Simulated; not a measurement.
Varying the input for PdRh

All trials start from this input:

```yaml
crystal:
  lattice:
    - [1.3792149729, 0.7962901359, 4.4952460509]
    - [-1.3792149729, 0.7962901359, 4.4952460509]
    - [0.0, -1.5925802718, 4.4952460509]
  atoms:
    - { symbol: Pd, position: [0.0, 0.0, 0.0] }
    - { symbol: Rh, position: [0.5, 0.5, 0.5] }
basis:
  ecutwfc: 420
kpoints:
  mp_grid: { grid: [6, 6, 6] }
hamiltonian:
  xc: pbe
scf:
  occupations: { method: gaussian, width: 0.1 }
output:
  forces: true
  stress: true
  eigenvalues: true
```

Command:

```bash
dft run input.yaml --threads 1 --pin off --max-ram 1331MiB --backend cpu --events-out ev --progress --plain --runs-dir out
```

The run converges in 7 SCF iterations on 32 irreducible k-points: pressure -2.15 GPa, no gap.

The inputs are trials, many of them unsound on purpose. Their numbers show the effect of the settings and aren't properties of the material. Each trial's input is given as a difference from the reference's; energies are extrapolated to zero smearing where there is one, and pressure is positive in compression. Charged cells sit in a uniform background, and their pressures hang on that convention.

Problem. Trial 1:

```diff
+total_charge: -0.5
 basis:
-  ecutwfc: 420
+  ecutwfc: "8 Ha"
+  xc_grid: 3
 hamiltonian:
-  xc: pbe
+  xc: pbesol
 scf:
+  max_iter: 300
```

What does the program give?

Solution. The run converges in 9 SCF iterations on 32 irreducible k-points: pressure 5.98 GPa (with the neutralising background of the charged cell) (unreliable at so low a cutoff), no gap. It warns that the cutoff lies under the recommended one, 420 eV for these potentials.

Problem. Trial 2:

```diff
 kpoints:
-  mp_grid: { grid: [6, 6, 6] }
+  mp_grid: { grid: [3, 2, 1] }
```

What happens?

Solution. The run converges in 8 SCF iterations on 4 irreducible k-points: energy 251 meV per atom above the reference, pressure 3.63 GPa, no gap. It warns that the mesh lowers the symmetry.

Problem. Trial 3 (volume scaled):

```diff
 crystal:
   lattice:
-    - [1.3792149729, 0.7962901359, 4.4952460509]
-    - [-1.3792149729, 0.7962901359, 4.4952460509]
-    - [0.0, -1.5925802718, 4.4952460509]
+    - [1.4194086992, 0.8194959946, 4.6262486087]
+    - [-1.4194086992, 0.8194959946, 4.6262486087]
+    - [0.0, -1.6389919891, 4.6262486087]
 basis:
-  ecutwfc: 420
+  ecutwfc: "32 Ry"
```

What does the program give?

Solution. The run converges in 7 SCF iterations on 32 irreducible k-points: energy 79.9 meV per atom above the reference, pressure -15.60 GPa, no gap.

Problem. Trial 4:

```diff
 kpoints:
-  mp_grid: { grid: [6, 6, 6] }
+  mp_grid: { grid: [2, 4, 3] }
 hamiltonian:
-  xc: pbe
+  xc: pbesol
 scf:
+  lower_state_search: standard
+  eigensolver: { real_solve: false }
+  max_iter: 91
```

How does this run end?

Solution. The run converges in 7 SCF iterations on 14 irreducible k-points: pressure -11.28 GPa, no gap. It warns that the mesh lowers the symmetry.

Problem. Trial 5:

```diff
 scf:
-  occupations: { method: gaussian, width: 0.1 }
+  occupations: { method: fermi_dirac, width: "3000 K" }
+  mixing: { algorithm: msr1, ndim: 3, preconditioner: kerker, q_tf: 1.9 }
+  initial_density: { chi_scale: 0, normalization: atom }
+  max_iter: 53
```

How does this run end?

Solution. The run converges in 12 SCF iterations on 32 irreducible k-points: energy 28.8 meV per atom below the reference (the smearing is far too wide for the extrapolation to zero width), pressure 0.48 GPa, no gap.

Problem. Trial 6:

```diff
 kpoints:
-  mp_grid: { grid: [6, 6, 6] }
+  mp_grid: { grid: [3, 7, 3] }
 hamiltonian:
-  xc: pbe
+  xc: lda
+  dispersion: rvv10
 scf:
+  max_iter: 90
 output:
-  stress: true
+  stress: false
```

What happens?

Solution. The program refuses the input:

```text
Error: inconsistent input (hamiltonian.dispersion, hamiltonian.xc): `dispersion: rvv10` has no canonical (b, C) pairing for the chosen semilocal exchange/correlation — only rPW86-x + PBE96-c (the original rVV10) and r²SCAN are tabulated
```

Next try, with these keys changed back:

```diff
 hamiltonian:
-  dispersion: rvv10
```

The run converges in 7 SCF iterations on 22 irreducible k-points: no gap. It warns that the mesh lowers the symmetry.

Problem. Trial 7:

```diff
 scf:
-  occupations: { method: gaussian, width: 0.1 }
+  occupations: { method: tetrahedron_uncorrected }
+  convergence: { dr2_threshold: "1e-5 eV" }
```

How does this run end?

Solution. The run converges in 6 SCF iterations on 32 irreducible k-points: energy 53.5 meV per atom above the reference, pressure -1.01 GPa, no gap. It warns that the printed bands weren't solved further after the SCF; that the SCF threshold is loose for the forces; that the SCF threshold is loose for the stress.

Problem. Trial 8:

```diff
 scf:
-  occupations: { method: gaussian, width: 0.1 }
+  occupations: { method: methfessel_paxton, width: 0.017 }
+  n_extra_bands: 5
+  algorithm: direct_min
+  max_iter: 59
```

What does the program give?

Solution. The run converges in 10 SCF iterations on 32 irreducible k-points: energy 0.19 meV per atom below the reference, pressure -2.36 GPa, no gap.

Problem. Trial 9:

```diff
 basis:
-  ecutwfc: 420
+  ecutwfc: "16 Ry"
 hamiltonian:
+  hubbard: { sites: [{ species: Rh, l: d, u_eff: 5.6 }] }
 output:
-  stress: true
+  stress: false
```

What happens?

Solution. The run converges in 12 SCF iterations on 32 irreducible k-points: no gap. It warns that the cutoff lies under the recommended one, 420 eV for these potentials; that the count of filled bands differs between k-points. Under a U the state reached may not be the lowest.

Problem. Trial 10:

```diff
 output:
-  forces: true
+  forces: false
```

What happens?

Solution. The run converges in 7 SCF iterations on 32 irreducible k-points: the reference's energy to 0.01 meV per atom, pressure -2.15 GPa, no gap.

Wall time of the runs with 2 atoms in the input, where recorded: LDA single point, 2.1 s; PBEsol single point (2 runs), 2.4 to 2.7 s each; PBE single point (7 runs), 1.4 to 8.9 s each; PBE+U single point, 4 s. They ran on one thread (processor not recorded). This isn't a like-for-like benchmark. The program was a development build.
